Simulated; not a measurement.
PdPt, space group R-3m, a relaxation of cell and ions

Program: the Python package of the program (0.2.0).

Notebook, run cell by cell (the value of a cell's last expression is shown):

```python
import json

import dft as az
from ase import Atoms
from ase.io import write
import matplotlib.pyplot as plt
import numpy as np
from pymatgen.core import Lattice, Structure
from pymatgen.io.ase import AseAtomsAdaptor
```

```python
SETTINGS = {
    "mixing_beta": 0.6,
}
```

```python
def edges_and_angles(cell):
    cell = np.asarray(cell)
    a, b, c = np.linalg.norm(cell, axis=1)
    cosines = cell[1] @ cell[2] / (b * c), cell[0] @ cell[2] / (a * c), cell[0] @ cell[1] / (a * b)
    return (a, b, c, *np.degrees(np.arccos(cosines)))
```

```python
pmg_structure = Structure(
    Lattice([[1.3834013, 0.79870711, 4.56036687], [-1.3834013, 0.79870711, 4.56036687], [0.0, -1.59741422, 4.56036687]]),
    ["Pd", "Pt"],
    [
        [0.0, 0.0, 0.0],
        [0.5, 0.5, 0.5],
    ],
)
pdpt = az.Crystal.from_ase(AseAtomsAdaptor.get_atoms(pmg_structure))
```

```python
[site.symbol for site in pdpt.resolved().sites]
```

    ['Pd', 'Pt']

```python
# part of the cell is held
calculation = (
    pdpt.calculation()
    .kpoints(12, center="monkhorst-pack")
    .functional(exchange="rpw86", correlation="pbesol")
    .occupations(az.OccupationsMethod.FERMI_DIRAC, width=100 * az.meV)
    .pseudopotentials("paw")  # how the cores are treated
    .scf(lower_state_search="off")  # control of the self-consistency loop
    .mixing("msr1", ndim=8, beta=SETTINGS["mixing_beta"])
    .relax(max_steps=40, density_extrapolation="transplant", fix_cell=["c/a", "angles"])
    .density()  # keep the density on its grid
)
outcome = calculation.run(events_out="events.ndjson")
with open("events.ndjson") as stream:
    events = [json.loads(line) for line in stream]
steps = [e["data"] for e in events if e["event"] == "relax_step"]
r = outcome.report
```

    DeckWarning: basis.ecutwfc = 420 eV, auto-derived from the records' recommended cutoffs: set by Pd (normal level)
    DeckWarning: crystal.symmetry: narrowed to the stabiliser of the fixed cell quantities (relax.cell.fix) — unitary ops 12 → 4. The narrowing is safe, since a smaller group never makes results wrong: the run goes on under it, on as many k-points as the starting [...]

```python
r["kweights"]
```

    [0.0011574074074074073, 0.0023148148148148147, 0.0023148148148148147, 0.0023148148148148147,
     0.0023148148148148147, 0.0023148148148148147, 0.0023148148148148147, 0.0023148148148148147,
     0.0023148148148148147, 0.0023148148148148147, 0.0023148148148148147, 0.0023148148148148147,
     0.0011574074074074073, 0.0023148148148148147, 0.0023148148148148147, 0.0023148148148148147,
     0.0023148148148148147, 0.0023148148148148147, 0.0023148148148148147, 0.0023148148148148147,
     0.0023148148148148147, 0.0023148148148148147, 0.0023148148148148147, 0.0023148148148148147,
     0.0011574074074074073, 0.0023148148148148147, 0.0023148148148148147, 0.0023148148148148147,
     0.0023148148148148147, 0.0023148148148148147, 0.0023148148148148147, 0.0023148148148148147,
     0.0023148148148148147, 0.0023148148148148147, 0.0023148148148148147, 0.0023148148148148147,
     0.0011574074074074073, 0.0023148148148148147, 0.0023148148148148147, 0.0023148148148148147,
     0.0023148148148148147, 0.0023148148148148147, 0.0023148148148148147, 0.0023148148148148147,
     0.0023148148148148147, 0.0023148148148148147, 0.0023148148148148147, 0.0023148148148148147,
     0.0011574074074074073, 0.0023148148148148147, 0.0023148148148148147, 0.0023148148148148147,
     0.0023148148148148147, 0.0023148148148148147, 0.0023148148148148147, 0.0023148148148148147,
     0.0023148148148148147, 0.0023148148148148147, 0.0023148148148148147, 0.0023148148148148147,
     0.0011574074074074073, 0.0023148148148148147, 0.0023148148148148147, 0.0023148148148148147,
     0.0023148148148148147, 0.0023148148148148147, 0.0023148148148148147, 0.0023148148148148147,
     0.0023148148148148147, 0.0023148148148148147, 0.0023148148148148147, 0.0023148148148148147,
     0.0011574074074074073, 0.0023148148148148147, 0.0023148148148148147, 0.0023148148148148147,
     0.0023148148148148147, 0.0023148148148148147, 0.0023148148148148147, 0.0023148148148148147,
     0.0023148148148148147, 0.0023148148148148147, 0.0023148148148148147, 0.0011574074074074073,
    [... 75 lines left out ...]
     0.0023148148148148147, 0.0023148148148148147, 0.0023148148148148147, 0.0023148148148148147,
     0.0011574074074074073, 0.0023148148148148147, 0.0023148148148148147, 0.0023148148148148147,
     0.0023148148148148147, 0.0011574074074074073, 0.0023148148148148147, 0.0023148148148148147,
     0.0023148148148148147, 0.0023148148148148147, 0.0011574074074074073, 0.0023148148148148147,
     0.0023148148148148147, 0.0023148148148148147, 0.0023148148148148147, 0.0011574074074074073,
     0.0023148148148148147, 0.0023148148148148147, 0.0023148148148148147, 0.0023148148148148147,
     0.0011574074074074073, 0.0023148148148148147, 0.0023148148148148147, 0.0023148148148148147,
     0.0011574074074074073, 0.0023148148148148147, 0.0023148148148148147, 0.0023148148148148147,
     0.0011574074074074073, 0.0023148148148148147, 0.0023148148148148147, 0.0023148148148148147,
     0.0011574074074074073, 0.0023148148148148147, 0.0023148148148148147, 0.0023148148148148147,
     0.0011574074074074073, 0.0023148148148148147, 0.0023148148148148147, 0.0023148148148148147,
     0.0011574074074074073, 0.0023148148148148147, 0.0023148148148148147, 0.0023148148148148147,
     0.0011574074074074073, 0.0023148148148148147, 0.0023148148148148147, 0.0011574074074074073,
     0.0023148148148148147, 0.0023148148148148147, 0.0011574074074074073, 0.0023148148148148147,
     0.0023148148148148147, 0.0011574074074074073, 0.0023148148148148147, 0.0023148148148148147,
     0.0011574074074074073, 0.0023148148148148147, 0.0023148148148148147, 0.0011574074074074073,
     0.0023148148148148147, 0.0023148148148148147, 0.0011574074074074073, 0.0023148148148148147,
     0.0011574074074074073, 0.0023148148148148147, 0.0011574074074074073, 0.0023148148148148147,
     0.0011574074074074073, 0.0023148148148148147, 0.0011574074074074073, 0.0023148148148148147,
     0.0011574074074074073, 0.0023148148148148147, 0.0011574074074074073, 0.0011574074074074073,
     0.0011574074074074073, 0.0011574074074074073, 0.0011574074074074073, 0.0011574074074074073]

```python
r["free_energy_ev"]
```

    -19643.342363295356

```python
for s in steps:
    flag = "" if s["accepted"] else "  (rejected)"
    print("step %2d  E = %.5f eV  Fmax = %.4f eV/A%s" % (s["step"], s["lagrangian_ev"], s["allowed_force_max_ev_ang"], flag))

first, last = steps[0], steps[-1]
symbols = [site.symbol for site in outcome.lattice.sites]
print(f"energy gained {first['lagrangian_ev'] - last['lagrangian_ev']:.4f} eV in {len(steps) - 1} steps")
for label, vectors in (("before", first["cell_ang"]), ("after", outcome.lattice.cell_ang)):
    print(label, "a b c (A) {:.4f} {:.4f} {:.4f}  angles {:.2f} {:.2f} {:.2f}".format(*edges_and_angles(vectors)), f" V = {abs(np.linalg.det(vectors)):.3f} A^3")
print("final stress (GPa):", np.round(np.diag(r["stress_gpa"]), 3) + 0.0)
```

    step  1  E = -19643.16535 eV  Fmax = 0.0000 eV/A
    step  2  E = -19643.30532 eV  Fmax = 0.0000 eV/A
    step  3  E = -19643.33880 eV  Fmax = 0.0000 eV/A
    step  4  E = -19643.34046 eV  Fmax = 0.0000 eV/A
    step  5  E = -19643.34236 eV  Fmax = 0.0000 eV/A
    step  6  E = -19643.34237 eV  Fmax = 0.0000 eV/A
    step  7  E = -19643.34236 eV  Fmax = 0.0000 eV/A
    energy gained 0.1770 eV in 6 steps
    before a b c (A) 4.8320 4.8320 4.8320  angles 33.27 33.27 33.27  V = 30.233 A^3
    after a b c (A) 4.9902 4.9902 4.9902  angles 33.27 33.27 33.27  V = 33.299 A^3
    final stress (GPa): [-0.081 -0.081  0.157]

```python
relaxed = Atoms(symbols, positions=[site.position_ang for site in outcome.lattice.sites], cell=outcome.lattice.cell_ang, pbc=True)
write("relaxed.cif", relaxed, format="cif")
```

```python
print("atom   start x y z (A)              end x y z (A)")
for symbol, a, b in zip(symbols, first["positions_ang"], last["positions_ang"]):
    print(f"{symbol:3s}", " ".join(f"{v:8.4f}" for v in a), "  ", " ".join(f"{v:8.4f}" for v in b))
```

    atom   start x y z (A)              end x y z (A)
    Pd    0.0000   0.0000   0.0000     -0.0000   0.0000   0.0000
    Pt    0.0000   0.0000   6.8406      0.0000  -0.0000   7.0644

```python
fig, (top, bottom) = plt.subplots(2, 1, sharex=True, figsize=(4.5, 4))
top.plot([s["lagrangian_ev"] - last["lagrangian_ev"] for s in steps], "o-")
top.set_ylabel("E - E(final) (eV)")
bottom.semilogy([max(s["allowed_force_max_ev_ang"], 1e-6) for s in steps], "s-")
bottom.set(xlabel="step", ylabel="largest force (eV/A)")
fig.tight_layout()
fig.savefig("relax.png", dpi=100)

energy = r["free_energy_ev"]
print("PdPt: {:.6f} eV = {:.6f} Ry = {:.6f} Ha".format(energy, energy / 13.605693, energy / 27.211386))
print("Fermi level {:.4f} eV, {} k-points, {} symmetry operations".format(r["fermi_energy_ev"], r["n_kpoints"], r["n_symmetry_ops"]))
```

    PdPt: -19643.342363 eV = -1443.759047 Ry = -721.879524 Ha
    Fermi level 18.8108 eV, 468 k-points, 4 symmetry operations

```python
rho = outcome.density()
total = sum(ch.density_e_per_ang3 for ch in rho.channels[:2]) if len(rho.channels) < 3 else rho.channels[0].density_e_per_ang3
print("grid", rho.dims, "electrons", round(float(total.mean() * rho.cell_volume_ang3), 4))
profile = total.mean(axis=(0, 2))
print("planar average along grid axis 1 (e/A^3):")
print(np.array2string(profile[:: max(len(profile) // 16, 1)], precision=4))
```

    grid (20, 36, 20) electrons 36.0
    planar average along grid axis 1 (e/A^3):
    [2.3871 1.9875 1.0614 0.4119 0.2409 0.2649 0.4915 1.11   1.8734 2.19
     1.8734 1.11   0.4915 0.2649 0.2409 0.4119 1.0614 1.9875]

File `relaxed.cif` afterwards:
```cif
data_image0
_chemical_formula_structural       PdPt
_chemical_formula_sum              "Pd1 Pt1"
_cell_length_a       4.9901563747272935
_cell_length_b       4.990156045595011
_cell_length_c       4.9901563747272935
_cell_angle_alpha    33.2728024946476
_cell_angle_beta     33.272802494647756
_cell_angle_gamma    33.27280249464759

_space_group_name_H-M_alt    "P 1"
_space_group_IT_number       1

loop_
  _space_group_symop_operation_xyz
  'x, y, z'

loop_
  _atom_site_type_symbol
  _atom_site_label
  _atom_site_symmetry_multiplicity
  _atom_site_fract_x
  _atom_site_fract_y
  _atom_site_fract_z
  _atom_site_occupancy
  Pd  Pd1       1.0  0.0  3.0204759695582495e-34  0.0  1.0000
  Pt  Pt1       1.0  0.5  0.49999999999999994  0.5000000000000001  1.0000
```

What to keep in mind:
- The settings weren't tested for convergence.
- Forces vanish by symmetry, so the ions can't move, and the end may be a saddle.
- The mesh is modest for a metal, so energies can be off by several to tens of meV an atom and pressures by half a GPa or more; differences at equal mesh fare better.
- An absolute Fermi energy rests on an arbitrary zero of the periodic potential and has no direct meaning.
- Energies along a relaxation are free energies. Rows at an unchanged volume are solved on a plane-wave basis chosen afresh for that cell, so the energy jumps there and such rows are no steps of the walk.
- Edges and angles are those of the cell as typed, here a primitive one, not of the conventional cell.
- Spin-orbit coupling, which matters for elements this heavy, is left out.
- The fields are valence quantities on the plane-wave grid; their values near the nuclei depend on the potentials.
- The structure comes from a database of computed cells and needn't be a stable or known phase.
- Warnings are shown shortened and without file and line.
- The whole script took 100 s on 1 thread of Arm Neoverse V2, on a shared host, peak memory 0.7 GiB.

(Lines on the test bed's own set-up are left out of the output.)
